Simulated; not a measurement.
# CsTh3F13: do the settings matter for the field gradients?

Cell: a refined structure from the COD.

```cif
data_CsTh3F13
_symmetry_space_group_name_H-M 'Pmc2_1'
_symmetry_Int_Tables_number 26
_cell_length_a 8.1830
_cell_length_b 7.5780
_cell_length_c 8.6244
_cell_angle_alpha 90.000
_cell_angle_beta 90.000
_cell_angle_gamma 90.000
loop_
_atom_site_label
_atom_site_type_symbol
_atom_site_symmetry_multiplicity
_atom_site_Wyckoff_symbol
_atom_site_fract_x
_atom_site_fract_y
_atom_site_fract_z
Cs Cs 2 a 0.0000 0.6073 0.7932
Th3 Th 2 b 0.5000 0.3898 0.5856
Th5 Th 4 c 0.2485 0.1058 0.9231
F9 F 2 a 0.0000 0.9430 0.9389
F11 F 2 b 0.5000 0.1330 0.7650
F13 F 4 c 0.2473 0.3233 0.7292
F17 F 4 c 0.1989 0.0470 0.1853
F21 F 2 b 0.5000 0.1120 0.0557
F23 F 2 a 0.0000 0.2680 0.9512
F25 F 4 c 0.3322 0.8134 0.9527
F29 F 4 c 0.6936 0.6134 0.5417
F33 F 2 b 0.5000 0.4670 0.3230
```

One atom of each set is listed.

Reference run. Level of theory: DFT, PBE, plane waves and PAW, scalar-relativistic, 420 eV cutoff, Γ-centred 3×3×3 k-points, Fermi–Dirac smearing 0.02 eV.

(1) The input is changed as follows: `basis.ecutwfc`: not typed → 300 eV; `hamiltonian.hubbard`: not typed → {sites: [{species: Th, l: f, u_eff: 8.0}], double_counting: amf}; `scf.occupations.width`: 0.02 → 0.15. What happens to V_zz (10²¹ V/m²) and η?

Answers

(1) 

```
site  V_zz reference  η reference  V_zz changed  η changed
  Cs           -9.72         0.46         -9.69       0.46
 Th3          -16.57         0.06        -16.37       0.05
 Th5          -12.32         0.80        -12.05       0.81
  F9            4.18         0.76          3.95       0.75
 F11           -3.40         0.27         -3.21       0.27
 F13            4.34         0.77          4.13       0.74
 F17            5.76         0.25          5.43       0.26
 F21            4.89         0.50          4.63       0.49
 F23            3.18         0.51          3.04       0.52
 F25            5.34         0.41          5.03       0.40
 F29            5.47         0.26          5.18       0.24
 F33            6.10         0.13          5.73       0.14
```

The largest change of V_zz is on F33, from 6.10 to 5.73. In per cent, |V_zz| changes by 0 on Cs, -2 to -1 on Th, -6 to -5 on F (all sites that start above 0.5). SCF iterations: 8 and 13. New warnings: cutoff below recommended. In the changed run the cutoff of 300 eV lies below the one recommended for these PAW files, so its values aren't converged ones.

On the reference run: The largest force is 0.4 eV/Å, so the atoms aren't at the calculated equilibrium and relaxing them would move these values. Spin–orbit coupling is left out, which shifts gradients on Th by tens of per cent.

Two timed runs behind this (inputs of 34 atoms) needed 3.1 min of wall time each, on one thread of Arm Neoverse V1. Launch command: `dft run input.yaml --threads 1 --pin off --max-ram 3072MiB --backend cpu --events-out ev --progress --plain --runs-dir out`. The hosts were shared, so the times are rough. The program was a development build.
